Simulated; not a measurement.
ThB₂Ru₃: settings compared

input.yaml:

```yaml
crystal:
  lattice:
    - [5.46842538, 0.0, 0.0]
    - [-2.73421269, 4.73579685, 0.0]
    - [0.0, 0.0, 3.03691496]
  atoms:
    - { symbol: Ru, position: [0.5, 0.0, 0.5] }
    - { symbol: Ru, position: [0.5, 0.5, 0.5] }
    - { symbol: Ru, position: [0.0, 0.5, 0.5] }
    - { symbol: B, position: [0.3333, 0.6667, 0.0] }
    - { symbol: B, position: [0.6666, 0.3333, 0.0] }
    - { symbol: Th, position: [0.0, 0.0, 0.0] }
kpoints:
  mp_grid: { grid: [4, 4, 6], shift: [0, 0, 0] }
magnetization:
  spin_polarized: true
scf:
  occupations: { method: fermi_dirac, width: 0.0123 }
hamiltonian:
  pseudopotentials: { kind: paw }
  xc: pbe
basis:
  ecutwfc: 420
output:
  forces: true
  stress: true
  eigenvalues: true
```

Launch command:

```bash
dft run input.yaml --threads 1 --pin off --max-ram 2560MiB --backend cpu --events-out ev --progress --plain --runs-dir out
```

Origin of the cell: a database entry, scaled a little.

Output of this run (shortened):

```
SCF iter   1: F=—  HF=-31198.258376 eV  Δρ=1.45e-1  dr2=1.50e2  dr2_m=0.00e0  M=0.000 μB ∫|m|=0.000 μB  defer=8
SCF iter   2: F=—  HF=-31185.041079 eV  Δρ=2.91e-2  dr2=2.75e0  dr2_m=0.00e0  M=0.000 μB ∫|m|=0.000 μB  defer=185
SCF iter   3: F=—  HF=-31184.729842 eV  Δρ=2.07e-2  dr2=1.35e0  dr2_m=0.00e0  M=0.000 μB ∫|m|=0.000 μB  defer=188
SCF iter   4: F=—  HF=-31180.164422 eV  Δρ=6.49e-2  dr2=2.77e0  dr2_m=2.21e0  M=5.520 μB ∫|m|=5.520 μB  defer=188
SCF iter   5: F=—  HF=-31183.714053 eV  Δρ=4.24e-2  dr2=1.55e-1  dr2_m=1.13e0  M=1.343 μB ∫|m|=1.409 μB  defer=148
[… 5 lines left out …]
SCF iter  11: F=—  HF=-31184.461450 eV  Δρ=2.32e-4  dr2=2.66e-4  dr2_m=4.36e-6  M=0.169 μB ∫|m|=0.175 μB  defer=345
SCF iter  12: F=—  HF=-31184.461433 eV  Δρ=6.91e-5  dr2=9.62e-6  dr2_m=1.55e-6  M=0.169 μB ∫|m|=0.174 μB  defer=345
SCF iter  13: F=—  HF=-31184.461433 eV  Δρ=2.14e-5  dr2=5.02e-7  dr2_m=1.51e-7  M=0.170 μB ∫|m|=0.175 μB  defer=345
SCF iter  14: F=—  HF=-31184.461433 eV  Δρ=4.16e-6  dr2=3.08e-8  dr2_m=3.35e-9  M=0.171 μB ∫|m|=0.176 μB
SCF iter  15: F=-31184.461433 eV  HF=-31184.461433 eV  Δρ=6.84e-7  dr2=1.09e-9  dr2_m=6.10e-11  M=0.171 μB ∫|m|=0.176 μB
SCF 1 converged in 15 iterations: F = -31184.461433 eV  dr2 = 1.09e-9
the search or the solves at the SCF's close seem to have found levels that the self-consistency loop had missed (the run counts 1). By its estimate they hold under 1e-12 electrons; where the […]
SCF converged after 15 iterations
Magnetization: 0.1708 μB (33.0854 up, 32.9146 down)
Absolute magnetization: 0.1769 μB (∫|ρ↑−ρ↓|, with the PAW one-centre terms)
Spin contamination: 0.0067 ħ² per cell (⟨S²⟩ above its minimum at these occupations)
Per-site moments (μB) at R_I (Å): [(0.010507, 0.903478), (0.010515, 0.903477), (0.010515, 0.903477), (-0.000801, 0.903477), (-0.000801, 0.903477), (0.073133, 1.252727)]
Free energy (F): -31184.461433 eV
Harris-Foulkes:  -31184.461433 eV  (|F-HF|=7.79e-10)
Internal energy: -31184.459875 eV  (E = F + TS)
E sigma→0 (E₀):  -31184.460654 eV
Entropy (-TS):   -0.001558 eV (-0.260 meV/atom)
Fermi energy:    20.219850 eV
--- Per-component energies (eV) ---
  E_band       = -153.834242
  E_kinetic    = 1878.198378
  E_local      = -5094.050860  (includes V_loc(G=0)·N_el)
  E_nonlocal   = 1215.324376
  E_hartree    = 1772.512294
  E_xc         = -1029.923099
  E_vxc        = -978.626453  (∫ρ·V_xc dr)
  E_paw        = -22590.414467  (= ΣΔE_a)
  E_vpaw       = -719.701602  (= ΣTr[D̂ρ^β])
  E_aug_tail   = -0.000561  (compensation charges beyond the density's cutoff)
  E_ewald      = -7336.105936
  E_smearing   = -0.001558  (= −TS)
[… 3 lines left out …]
  atom   2  Ru    -0.001665     0.001231     0.000000
  atom   3  Ru    -0.001665    -0.001231     0.000000
  atom   4  B      0.001423    -0.002025     0.000000
  atom   5  B      0.001423     0.002025     0.000000
  atom   6  Th     0.000017    -0.000000     0.000000
  max |Σ_I F_I| component: 3.84e-8 eV/Å
--- Stress (GPa, compression-positive) ---
       12.333507      -0.000000      -0.000000
       -0.000000      12.339145      -0.000000
       -0.000000      -0.000000       6.165650
  P = ⅓ Tr σ = 10.2794 GPa (102.794 kbar)
```

The same input was run again with these changes:

1. `hamiltonian.dispersion` default → d4; `basis.xc_grid` default → 2; `kpoints.mp_grid.grid` [4, 4, 6] → [6, 6, 9]
2. `kpoints.mp_grid.grid` [4, 4, 6] → [3, 3, 4]
3. `scf.initial_density.chi_scale` default → 0.0
4. `kpoints.mp_grid.grid` [4, 4, 6] → [4, 3, 7]; `scf.max_iter` default → 75

| run | end | SCF iterations | P (GPa) | max force component (eV/Å) | moment (μB) | ΔE(σ→0) (meV/atom) |
| --- | --- | --- | --- | --- | --- | --- |
| base | converged | 15 | 10.28 | 0.002 | 0.17 | 0 |
| 1 | converged | 16 | 3.85 | 0.002 | 0.00 | – |
| 2 | converged | 17 | 9.97 | 0.002 | 0.50 | -6.02 |
| 3 | converged | 15 | 10.28 | 0.002 | 0.17 | 0.00 |
| 4 | converged | 20 | 10.08 | 0.099 | 0.12 | -1.17 |

Energies are compared only where functional, datasets, charge and starting cell are the same.

Not properties of the system: run 2 (too coarse or loose: `kpoints.mp_grid.grid` = [3, 3, 4]), run 4 (a mesh that breaks the symmetry).

Caveats of the base run: no spin-orbit coupling, though heavy elements are present; spin is on but no moment was typed; the k mesh is coarse if the cell is a metal.

Run 1: no moments, though an odd count or open d shells may carry them.
Run 2: one start, so the magnetic state may not be the lowest.
Run 4: the k mesh keeps only part of the crystal's symmetry.

The base run ran for 16 s on 1 thread of AMD EPYC 9R14 (Zen 4), with other jobs on the host, peak memory 0.51 GiB, from the program's own first density.
